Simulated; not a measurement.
## In$_{3}$Se: symmetry broken, then relaxed

Theory: DFT PBEsol, scalar-relativistic, plane waves, PAW. Settings: plane waves to 420 eV, k-mesh 8×8×8 (Γ-centred), Gaussian smearing 0.15 eV. No spin polarisation. Energies are free energies at this smearing, counted from the undisturbed cell; pressure is positive in compression.

The starting cell (relaxed at this level; it needn't be the usual structure):

```
In Se
1.0
     4.66842    0.00000    0.00000
     0.00000    4.66842    0.00000
     0.00000    0.00000    4.66842
In Se
3 1
Direct
  0.00000 0.50000 0.50000
  0.50000 0.00000 0.50000
  0.50000 0.50000 0.00000
  0.00000 0.00000 0.00000
```

The atoms are displaced (Å, in the unstrained cell):

```
atom ux uy uz
 In1   0.000  -0.033   0.007
 In2   0.009   0.004  -0.022
 In3  -0.008   0.001   0.011
 Se4  -0.001   0.027   0.005
```

The cell is strained by (0.0786, -0.0543, -0.0365, 0.0395, 0.0093, -0.0894) (xx, yy, zz, yz, xz, xy; engineering shear). The atoms are then relaxed in that fixed cell.

How much of the energy do the atoms recover?

The disturbance cost 11.7 meV/atom, and -10.3 meV/atom remain in the strained cell. The final space group reads P1 (tolerance 0.05 Å).

Final structure:

```
In Se
1.0
     5.03546   -0.20863    0.02161
    -0.20863    4.41488    0.09227
     0.02161    0.09227    4.49801
In Se
3 1
Direct
  0.99138 0.54106 0.45460
  0.50387 0.93429 0.56957
  0.49963 0.43672 0.06744
  0.00512 0.08793 0.90839
```

The relaxation, step by step (energy from the first step):

```
step  ΔE (meV/atom) largest force component (eV/Å) pressure (GPa)
   1            0.0                           0.086             n/a
   2           -0.6                           0.029             n/a
   3           -1.1                           0.037             n/a
   4           -2.5                           0.066             n/a
   5           -8.5                           0.079             n/a
   6          -15.1                           0.095             n/a
   7          -16.7                           0.151             n/a
   8          -21.5                           0.066             n/a
   9          -22.0                           0.005             n/a
  10          -22.0                           0.005             n/a
```

Frames along the relaxation (Å, eV/Å):

```xyz
4
Lattice="5.035 -0.209 0.022 -0.209 4.415 0.092 0.022 0.092 4.498" Properties=species:S:1:pos:R:3:forces:R:3 pbc="T T T" step=1
In   -0.092    2.223    2.301    0.014    0.068    0.008
In    2.538   -0.055    2.238   -0.032   -0.086    0.069
In    2.405    2.105    0.067    0.008    0.044   -0.075
Se   -0.002    0.026    0.005    0.011   -0.026   -0.002
4
Lattice="5.035 -0.209 0.022 -0.209 4.415 0.092 0.022 0.092 4.498" Properties=species:S:1:pos:R:3:forces:R:3 pbc="T T T" step=2
In   -0.092    2.238    2.301   -0.019    0.016   -0.012
In    2.531   -0.073    2.251   -0.006    0.014   -0.005
In    2.408    2.108    0.052    0.014   -0.029    0.012
Se    0.001    0.026    0.007    0.011    0.000    0.006
4
Lattice="5.035 -0.209 0.022 -0.209 4.415 0.092 0.022 0.092 4.498" Properties=species:S:1:pos:R:3:forces:R:3 pbc="T T T" step=3
In   -0.114    2.255    2.290   -0.001   -0.009   -0.003
In    2.515   -0.091    2.262   -0.008   -0.017    0.003
In    2.423    2.081    0.059   -0.002   -0.011    0.015
Se    0.025    0.053    0.000    0.011    0.037   -0.015
4
Lattice="5.035 -0.209 0.022 -0.209 4.415 0.092 0.022 0.092 4.498" Properties=species:S:1:pos:R:3:forces:R:3 pbc="T T T" step=4
In   -0.128    2.257    2.283   -0.014   -0.008   -0.011
In    2.507   -0.123    2.280   -0.008   -0.032    0.010
In    2.426    2.061    0.080    0.002   -0.026    0.036
Se    0.043    0.103   -0.031    0.020    0.066   -0.036
4
Lattice="5.035 -0.209 0.022 -0.209 4.415 0.092 0.022 0.092 4.498" Properties=species:S:1:pos:R:3:forces:R:3 pbc="T T T" step=5
In   -0.154    2.280    2.251   -0.040   -0.005   -0.018
In    2.500   -0.197    2.336    0.009   -0.035    0.027
In    2.432    2.005    0.139    0.017   -0.039    0.067
Se    0.070    0.210   -0.115    0.015    0.080   -0.077
4
Lattice="5.035 -0.209 0.022 -0.209 4.415 0.092 0.022 0.092 4.498" Properties=species:S:1:pos:R:3:forces:R:3 pbc="T T T" step=6
In   -0.193    2.306    2.209   -0.025    0.095   -0.078
In    2.493   -0.295    2.411    0.029   -0.021    0.037
In    2.442    1.930    0.227    0.065    0.016    0.065
Se    0.106    0.358   -0.236   -0.068   -0.090   -0.025
4
Lattice="5.035 -0.209 0.022 -0.209 4.415 0.092 0.022 0.092 4.498" Properties=species:S:1:pos:R:3:forces:R:3 pbc="T T T" step=7
In   -0.216    2.369    2.144    0.143    0.116   -0.058
In    2.508   -0.364    2.504    0.013    0.050    0.054
In    2.464    1.868    0.329   -0.072   -0.015   -0.057
Se    0.093    0.425   -0.365   -0.084   -0.151    0.060
4
Lattice="5.035 -0.209 0.022 -0.209 4.415 0.092 0.022 0.092 4.498" Properties=species:S:1:pos:R:3:forces:R:3 pbc="T T T" step=8
In   -0.124    2.441    2.087   -0.066   -0.023    0.013
In    2.557   -0.335    2.572    0.034   -0.020    0.002
In    2.439    1.819    0.354   -0.011    0.022    0.003
Se   -0.023    0.373   -0.401    0.042    0.021   -0.019
4
Lattice="5.035 -0.209 0.022 -0.209 4.415 0.092 0.022 0.092 4.498" Properties=species:S:1:pos:R:3:forces:R:3 pbc="T T T" step=9
In   -0.146    2.432    2.095   -0.005   -0.003    0.000
In    2.563   -0.343    2.567    0.003    0.002    0.001
In    2.426    1.830    0.354    0.001    0.003    0.003
Se    0.005    0.379   -0.404    0.001   -0.002   -0.004
4
Lattice="5.035 -0.209 0.022 -0.209 4.415 0.092 0.022 0.092 4.498" Properties=species:S:1:pos:R:3:forces:R:3 pbc="T T T" step=10
In   -0.146    2.432    2.095   -0.005   -0.003    0.000
In    2.563   -0.343    2.567    0.003    0.002    0.001
In    2.426    1.830    0.354    0.001    0.003    0.003
Se    0.005    0.379   -0.404    0.001   -0.002   -0.004
```

Cost: 3 runs of about 6.4 core-minutes in all, on Intel Xeon 6975P-C (Granite Rapids) (shared hosts).